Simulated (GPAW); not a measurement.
## Ge: equation of state with OLYP

The system is Ge.

```
Ge
1.0
     0.00000    2.82891    2.82891
     2.82891    0.00000    2.82891
     2.82891    2.82891    0.00000
Ge
2
Cartesian
  1.4145 1.4145 1.4145
  0.0000 0.0000 0.0000
```

```json
{
 "Program": "GPAW 26.7.0",
 "Task": "equation of state",
 "Functional": "OLYP",
 "Potentials or basis": "PAW data sets generated in the run's folder for this functional",
 "Cutoff": "600 eV",
 "Basis": "pw",
 "k mesh": "8 × 8 × 8",
 "Occupations": "fermi-dirac, width 0.05 eV",
 "Spin": "no spin polarisation",
 "Eigensolver": "davidson",
 "Maxiter": "150",
 "Eos scales": "[0.94, 0.96, 0.98, 1.0, 1.02, 1.04, 1.06]"
}
```

```yaml
Equilibrium_volume: "24.29 Å³/atom (rough: see the caveat)"
Bulk_modulus: 53 GPa (rough)
```

Energy against volume, from the lowest point:
| volume (Å³/atom) | energy (meV/atom) |
| --- | --- |
| 21.281 | 81.50 |
| 21.733 | 55.96 |
| 22.186 | 35.96 |
| 22.639 | 20.92 |
| 23.092 | 10.26 |
| 23.545 | 3.40 |
| 23.997 | 0.00 |

Wall time 52 s on 1 thread of Arm Neoverse V2 (shared host), peak memory 0.24 GiB.

Caveat: the minimum lies near or beyond the end of the volumes run.
